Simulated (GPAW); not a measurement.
Write an ASE script for GPAW 26.7.0 that does the following.

```
Task                : relaxation of cell and atoms
Functional          : PBEsol
Potentials or basis : PAW data sets generated in the run's folder for this functional
Cutoff              : 600 eV
Basis               : pw
k mesh              : 8 × 8 × 6
Occupations         : fermi-dirac, width 0.05 eV
Spin                : no spin polarisation
Target pressure     : 10 GPa
Maxiter             : 150
Optimizer           : BFGS
Fmax                : 0.02 eV/Å
Max steps           : 60
Target pressure     : 10 GPa
Convergence         : density=1e-05 forces=0.0001
```

TiPd:

```
CELL_PARAMETERS angstrom
2.81471 0.00000 0.00000
0.00000 2.81471 0.00000
0.00000 0.00000 3.86576
ATOMIC_POSITIONS crystal
Pd 0.50000 0.50000 0.50000
Ti 0.00000 0.00000 0.00000
```

The cell comes from a database or a generator and needn't be the stable form of this composition.

One way to write it, as run:

run.py

```python
from ase import Atoms
from ase.filters import FrechetCellFilter
from ase.io import write
from ase.optimize import BFGS
from ase.units import GPa
from gpaw import GPAW, PW, setup_paths

setup_paths.insert(0, '.')

atoms = Atoms(['Pd', 'Ti'],
              cell=[[2.81470904, 0.0, 0.0],
                    [0.0, 2.81470904, 0.0],
                    [0.0, 0.0, 3.86576424]],
              scaled_positions=[[0.5, 0.5, 0.5],
                                [0.0, 0.0, 0.0]],
              pbc=True)

calc = GPAW(mode=PW(600),
            xc='PBEsol',
            kpts={'size': (8, 8, 6), 'gamma': True},
            occupations={'name': 'fermi-dirac', 'width': 0.05},
            nbands=27,
            convergence={'density': 1e-05, 'forces': 0.0001},
            maxiter=150,
            txt='gpaw.txt')
atoms.calc = calc
opt = BFGS(FrechetCellFilter(atoms, scalar_pressure=10 * GPa), trajectory='relax.traj', logfile='-')
done = opt.run(fmax=0.02, steps=60)
calc.write('gs.gpw')
write('result.traj', atoms)
print('Converged:', done)
print('Cell:', atoms.cell.cellpar().round(4))
print('Volume:', round(atoms.get_volume(), 4))
print(atoms.get_scaled_positions().round(5))
```

Potentials or basis: PAW data sets generated in the run's folder for this functional, pw.

The run is started by

```console
$ gpaw-setup -f PBEsol Pd Ti
$ OMP_NUM_THREADS=1 python run.py
```

It gave:

The relaxed volume is 14.24 Å³/atom and the relaxed cell is a = 2.748 Å, b = 2.748 Å, c = 3.769 Å, α = 90.00°, β = 90.00°, γ = 90.00°. The space group after relaxing (to 0.05 Å) is P4/mmm (No. 123). The energy change on relaxing (the enthalpy is what falls) is +20.7 meV/atom, the ionic steps are 4 and the pressure after relaxing is 9.9 GPa. The band gap on the k mesh is none (metal or under the smearing width).

Caveat: the real-space grid changes only in steps as the cell moves.

Wall time 2.2 min on 1 thread of Intel(R) Xeon(R) Platinum 8259CL CPU @ 2.50GHz (Skylake/Cascade Lake), on a shared host, peak memory 0.24 GiB.
